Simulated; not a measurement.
**Calculated gradients around a point defect for SnS with oxygen replacing S**

Defect: oxygen replacing S, neutral cell, 54 atoms; a supercell of SnS (rock salt type, Fm-3m) built from a computed structure from the Materials Project (it need not be an observed phase), with all atoms left at the host's positions.

Space group Fm-3m (No. 225); a = 17.4318 Å.

```csv
site,Wyckoff,site symmetry,x,y,z
Sn1,32f,.3m,0.1667,0.1667,0.1667
Sn3,24e,4m.m,0.5000,0.5000,0.1667
Sn5,48i,m.m2,0.5000,0.3333,0.3333
Sn14,4b,m-3m,0.5000,0.5000,0.5000
O,4a,m-3m,0.0000,0.0000,0.0000
S29,48h,m.m2,0.1667,0.1667,0.0000
S32,32f,.3m,0.3333,0.1667,0.1667
S42,24e,4m.m,0.5000,0.5000,0.3333
```

One atom of each set is listed; the run and its k-mesh use a cell of 54 atoms with edges of 12.33, 12.33, 12.33 Å.

Computed with an electronic-structure code: DFT, PBE, plane waves and PAW, scalar-relativistic, 420 eV cutoff, Γ-centred 2×2×2 k-points, Fermi–Dirac smearing 0.01 eV.

C_Q = eQV_zz/h, which is 24.18 MHz for Q = 1 b and V_zz = 10²¹ V/m²; η = (V_xx − V_yy)/V_zz.

Moments used: Q(17O) = -25.58 mb; Q(33S) = -69.40 mb. A dash for C_Q marks nuclei without such a moment.

Task: What gradients do the nuclei at and around the defect feel?

Result: The run is not spin-polarised.

```tsv
site	atoms alike	distance (Å)	V_zz (10²¹ V/m²)	η	C_Q (MHz)
O	1	0.00	0.00	–	0
Sn3	6	2.91	2.38	0.00	–
S29	12	4.11	-0.24	0.56	0.396
Sn1	8	5.03	0.033	0.00	–
S42	6	5.81	0.41	0.00	-0.689
Sn5	12	6.50	0.056	0.05	–
S32	8	7.12	0.025	0.00	-0.042
Sn14	1	8.72	0.00	–	–
```

In the pure host every site is cubic and has no gradient, so all of these come from the defect and its images; values under about 0.05 can also be numerical noise.

The impurity has 6 Sn at 2.91 Å.

The defect repeats with the cell of 54 atoms, so it feels its images. Sn5, S32 and Sn14 lie about as near to a second image as to the first, so V_zz and η there (zeros too) aren't those beside a lone defect. Without spin–orbit coupling (the program notes it for Sn) the gradients can shift by some per cent, and by up to a factor of two as the program warns. With a gap of 0.6 eV on this mesh, small gradients can still move by 0.1 × 10²¹ V/m² or more as the k-mesh gets denser. The neighbours have not yet relaxed around the defect (largest force 0.79 eV/Å), and relaxing can change the values around it severalfold.

The run took 87 s of wall time (5.6 min of CPU time) and 6 GiB at its peak, on 4 threads of Arm Neoverse N1 (aarch64; 36 cores open to the job, memory cap 8.0 GiB, no GPU), a shared host with a load of 0.9 a core.
